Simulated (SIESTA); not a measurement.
Crystal: TiRh.

```xyz
2
Lattice="3.1152 0.0000 0.0000 0.0000 3.1152 0.0000 0.0000 0.0000 3.1152" Properties=species:S:1:pos:R:3 pbc="T T T"
Rh    0.0000    0.0000    0.0000
Ti    1.5576    1.5576    1.5576
```

The cell comes from a database or a generator and needn't be the stable form of this composition.

| Item | Value |
| --- | --- |
| Program | SIESTA 5.4.2 |
| Task | relaxation of cell and atoms |
| Functional | AM05 |
| Potentials or basis | PseudoDojo 0.4 standard (PBEsol files) |
| Basis | DZP (energy shift 0.003 Ry; two zetas on semicore shells) |
| Grid cutoff | 800 Ry |
| Energy shift | 0.003 Ry |
| k mesh | 5 × 5 × 5 |
| Occupations | fermi-dirac, width 0.05 eV |
| Spin | no spin polarisation |

At the start: pressure -8.6 GPa; volume 15.12 Å³/atom.

Task: Where does the relaxation end?

Result: Over 4 steps the energy falls by 19.6 meV/atom and the volume is 14.45 Å³/atom (-4.4 %); space group Pm-3m (No. 221, to 0.05 Å).

The path:
```csv
step,energy change (eV),largest force (eV/Å),pressure (GPa),volume (Å³)
1,0.0000,0.0000,-8.55,30.23
2,-0.0236,0.0000,-5.44,29.71
3,-0.0392,0.0000,0.21,28.87
4,-0.0392,0.0000,-0.01,28.90
```

Final structure:
```yaml
crystal:
  lattice:
    - [3.06875, 0.00000, 0.00000]
    - [0.00000, 3.06875, 0.00000]
    - [0.00000, 0.00000, 3.06875]
  atoms:
    - { symbol: Rh, position: [0.00000, 0.00000, 0.00000] }
    - { symbol: Ti, position: [0.50000, 0.50000, 0.50000] }
```

Caveat: the k mesh is coarse (spacing up to 0.40 Å⁻¹), so the values aren't converged; the potentials were made for another functional, which shifts forces and pressure; the basis of atomic orbitals isn't converged, which shifts pressures, moduli and gaps.

Run time: the AM05 cell relaxation behind this (2 atoms in its input) took 4.1 min of wall time on one thread of Arm Neoverse V1. The host was shared with other jobs, which can slow a run.
